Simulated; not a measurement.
Polymorphs and borrowed structures of CsSrBr₃

CsSrBr₃ was placed in 4 structures, taken from a database of computed structures, borrowed from other compounds or built from prototypes, and relaxed with PBEsol and then r2SCAN+rVV10 in a PAW code, symmetry kept. Energies are static, from a final single point; gaps are the least over its mesh and special points. Computed values for non-magnetic cells; some structures come from databases, others from prototypes and may be hypothetical.

```json
{"start": "database cell Cmcm (10 atoms)", "ends in": "Cmcm", "volume (Å³/atom)": "38.00", "energy, r2SCAN+rVV10 (meV/atom)": "0", "gap, r2SCAN+rVV10 (eV)": "5.19", "shaken (PBEsol)": "not tested"}
{"start": "NaFeF3 type (No. 63)", "ends in": "Cmcm", "volume (Å³/atom)": "37.98", "energy, r2SCAN+rVV10 (meV/atom)": "0", "gap, r2SCAN+rVV10 (eV)": "5.19", "shaken (PBEsol)": "not tested"}
{"start": "KVCl3 type (No. 194)", "ends in": "P6_3/mmc", "volume (Å³/atom)": "40.00", "energy, r2SCAN+rVV10 (meV/atom)": "67", "gap, r2SCAN+rVV10 (eV)": "4.61", "shaken (PBEsol)": "not tested"}
{"start": "NaNbO3 type (No. 148)", "ends in": "R-3", "volume (Å³/atom)": "43.23", "energy, r2SCAN+rVV10 (meV/atom)": "47", "gap, r2SCAN+rVV10 (eV)": "5.02", "shaken (PBEsol)": "not tested"}
```
Energies count from the lowest cell; the last column tells what a randomly displaced small cell does when relaxed without symmetry, which tests only the distortions that fit it.

Of the symmetric cells the lowest is the one started from NaFeF3 type (No. 63), which ends in Cmcm (No. 63), 47 meV an atom below the next (NaNbO3 type (No. 148)). Other structures, not tried here, could lie lower.

The start from database cell Cmcm (10 atoms) relaxes into the same structure as NaFeF3 type (No. 63).

The cells in order of energy (the first three):
- NaFeF3 type (No. 63): Cmcm, 37.98 Å³ an atom. Cs has 8 Br at 3.61–3.77 Å; Sr has 6 Br at 3.00–3.05 Å; Br has 2 Sr at 3.00 Å and 2 Cs at 3.61 Å; Br has 2 Sr at 3.05 Å and 3 Cs at 3.68–3.77 Å.
- NaNbO3 type (No. 148): R-3, 43.23 Å³ an atom. Cs has 6 Br at 3.54–3.65 Å; Sr has 6 Br at 3.03–3.06 Å; Br has 2 Sr at 3.03–3.06 Å and 2 Cs at 3.54–3.65 Å.
- KVCl3 type (No. 194): P6_3/mmc, 40.00 Å³ an atom. Cs is surrounded by 12 Br at 3.93–4.33 Å; Sr is surrounded by 6 Br at 3.01 Å; Br is surrounded by 2 Sr at 3.01 Å and 4 Cs at 3.93–4.33 Å.

The lowest symmetric cell:
```yaml
crystal:
  lattice:
    - [2.25332, -7.27913, 0.00000]
    - [2.25332, 7.27913, 0.00000]
    - [0.00000, 0.00000, 11.57916]
  atoms:
    - { symbol: Cs, position: [0.25176, 0.74824, 0.75000] }
    - { symbol: Cs, position: [0.74824, 0.25176, 0.25000] }
    - { symbol: Sr, position: [0.00000, 0.00000, 0.00000] }
    - { symbol: Sr, position: [0.00000, 0.00000, 0.50000] }
    - { symbol: Br, position: [0.94573, 0.05427, 0.75000] }
    - { symbol: Br, position: [0.05427, 0.94573, 0.25000] }
    - { symbol: Br, position: [0.36268, 0.63732, 0.04385] }
    - { symbol: Br, position: [0.63732, 0.36268, 0.95615] }
    - { symbol: Br, position: [0.36268, 0.63732, 0.45615] }
    - { symbol: Br, position: [0.63732, 0.36268, 0.54385] }
```

Spin-orbit coupling is left out.

Wall-clock times with 10 atoms in the input: r2SCAN+rVV10 single point (4 runs), 28 to 66 s each; PBEsol relaxation (4 runs), 15 to 80 s each; r2SCAN+rVV10 relaxation (4 runs), 2 to 6.4 min each. They ran on 4 threads of various AMD EPYC and Arm Neoverse processors. Launch command: `dft run input.yaml --threads 4 --pin off --max-ram 4608MiB --backend cpu --events-out ev --progress --plain --runs-dir out`. The times give a sense of scale, and aren't a controlled comparison. The hosts were shared, so the times are rough. The program was a development build.
